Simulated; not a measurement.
A plane-wave DFT run (scalar-relativistic PAW potentials unless the input names others): input and command.

```yaml
crystal:
  lattice:
    - [2.9916, 0.0, 0.0]
    - [0.0, 2.9916, 0.0]
    - [0.0, 0.0, 2.9916]
  atoms:
    - { symbol: Al, position: [0.0, -0.0334269287, 0.0] }
    - { symbol: Ru, position: [0.5, 0.5, 0.5] }
basis:
  ecutwfc: 420
kpoints:
  mp_grid: { grid: [16, 16, 16] }
hamiltonian:
  xc: lda
scf:
  occupations: { method: gaussian, width: 0.15 }
  max_iter: 5
output:
  forces: true
  eigenvalues: true
  stress: true
```

```bash
dft run input.yaml --threads 1 --pin off --max-ram 2560MiB --backend cpu --events-out ev --progress --plain --runs-dir out
```

Abridged log:
```
Basis set: ecut = 420 eV, 485 PW (Γ)
Bands: 14, of which v1, the nominal top of the filled ones, is band 10 counted from 1 (9 counted from 0)
Symmetry: 8 space group operations
k-points: 405 of 4096 (time reversal used)
SCF iter   1: F=—  HF=-6272.411681 eV  |F-HF|=—  |Δ(HF+E_count)|=         —  Δρ=8.09e-3  dr2=1.78e-2  ethr=1.77e-3  ⟨swp⟩=5.0  Hψ=29756  notcnv=0
SCF iter   2: F=—  HF=-6272.409547 eV  |F-HF|=—  |Δ(HF+E_count)|=   2.13e-3  Δρ=4.73e-3  dr2=7.09e-3  ethr=9.38e-5  ⟨swp⟩=1.4  Hψ=9067  notcnv=0
SCF iter   3: F=—  HF=-6272.408007 eV  |F-HF|=—  |Δ(HF+E_count)|=   1.54e-3  Δρ=5.15e-4  dr2=6.58e-5  ethr=3.73e-5  ⟨swp⟩=3.4  Hψ=31928  notcnv=0
SCF iter   4: F=—  HF=-6272.408001 eV  |F-HF|=—  |Δ(HF+E_count)|=   6.79e-6  Δρ=1.49e-4  dr2=3.96e-6  ethr=3.46e-7  ⟨swp⟩=2.1  Hψ=23507  notcnv=0
SCF iter   5: F=—  HF=-6272.408000 eV  |F-HF|=—  |Δ(HF+E_count)|=   2.41e-7  Δρ=2.96e-5  dr2=2.34e-7  ethr=2.08e-8  ⟨swp⟩=1.1  Hψ=16820  notcnv=0
```

Problem. What should be changed?

Solution. The fault is too few SCF iterations (scf.max_iter: not typed → 5, the first being the value of the sound run). Setting it back cures it. The log, from which this was withheld above, says: «Error: did not converge after 5 iterations: dr2 = 2.34e-7 (threshold 1.00e-7), under the density mixer `msr1`, which `scf.mixing.algorithm: auto` chose by the deck's other keys (type `scf.mixing.algorithm: msr1` to keep it); raise `scf.max_iter`, which need not help a stalled SCF, or adjust the mixing (`scf.mixing`) or, under a smearing, its width (`scf.occupations.width` …» The run stopped without converging. A reference run from the same start on usual settings converged with pressure -7.34 GPa, largest force 0.706 eV/Å, no gap on the mesh.

It took 22 s on 1 thread of Intel(R) Xeon(R) Processor @ 2.50GHz (Skylake/Cascade Lake), on a shared host, peak memory 0.42 GiB.